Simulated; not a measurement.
The system is SrAl4 (Strontium Aluminide).

```xyz
5
Lattice="-2.2212 2.2212 5.5418 2.2212 -2.2212 5.5418 2.2212 2.2212 -5.5418" Properties=species:S:1:pos:R:3 pbc="T T T"
Sr    0.0000    0.0000    0.0000
Al    0.0000    0.0000    6.6976
Al    0.0000    0.0000    4.3860
Al    2.2212    0.0000    2.7709
Al    0.0000    2.2212    2.7709
```

| Item | Value |
| --- | --- |
| Program | unnamed code |
| Task | relaxation of cell and atoms |
| Functional | LDA |
| Potentials or basis | built-in PAW |
| Cutoff | 420 eV (not typed: the program's choice for these potentials) |
| k mesh | 7 × 7 × 7 |
| Occupations | fermi-dirac, width 0.05 eV |
| Spin | no spin polarisation |

At the start: volume 21.87 Å³/atom.

Problem. How do energy, volume and symmetry change on relaxing?

Solution. It ends after 6 steps and the volume is 21.13 Å³/atom (-3.4 %); space group I4/mmm (No. 139, to 0.05 Å).

Step by step:
```
step  energy change (eV)  largest force (eV/Å)  volume (Å³)
   1              0.0000                2.5100       109.37
   2             -0.2905                0.4505       102.43
   3             -0.3367                0.1794       105.43
   4             -0.3395                0.0311       105.52
   5             -0.3396                0.0008       105.64
   6             -0.3390                0.0010       105.64
```

Final structure:
```cif
data_structure
_symmetry_space_group_name_H-M 'P 1'
_symmetry_Int_Tables_number 1
_cell_length_a 6.3469
_cell_length_b 6.3469
_cell_length_c 6.3469
_cell_angle_alpha 139.781
_cell_angle_beta 139.781
_cell_angle_gamma 58.186
_cell_volume 105.64
loop_
_atom_site_label
_atom_site_type_symbol
_atom_site_fract_x
_atom_site_fract_y
_atom_site_fract_z
_atom_site_occupancy
Sr1 Sr 0.00000 0.00000 0.00000 1
Al1 Al 0.61587 0.61587 0.00000 1
Al2 Al 0.38413 0.38413 0.00000 1
Al3 Al 0.25000 0.75000 0.50000 1
Al4 Al 0.75000 0.25000 0.50000 1
```

Caveat: the plane-wave basis is chosen anew once the cell has moved, so the energies of steps on either side of that aren't comparable; the PAW data sets come from PBE, with cores solved anew for the run's functional, which leaves a small shift of forces and pressure.

Time and hardware: the LDA cell relaxation behind this (5 atoms in its input) took 15 s (wall time) on 2 threads of Arm Neoverse V1, with a peak memory of 0.4 GiB. Launch command: `dft run input.yaml --threads 2 --pin off --max-ram 5632MiB --backend cpu --events-out ev --progress --plain --runs-dir out`. The host was shared with other jobs. The program was a development build.
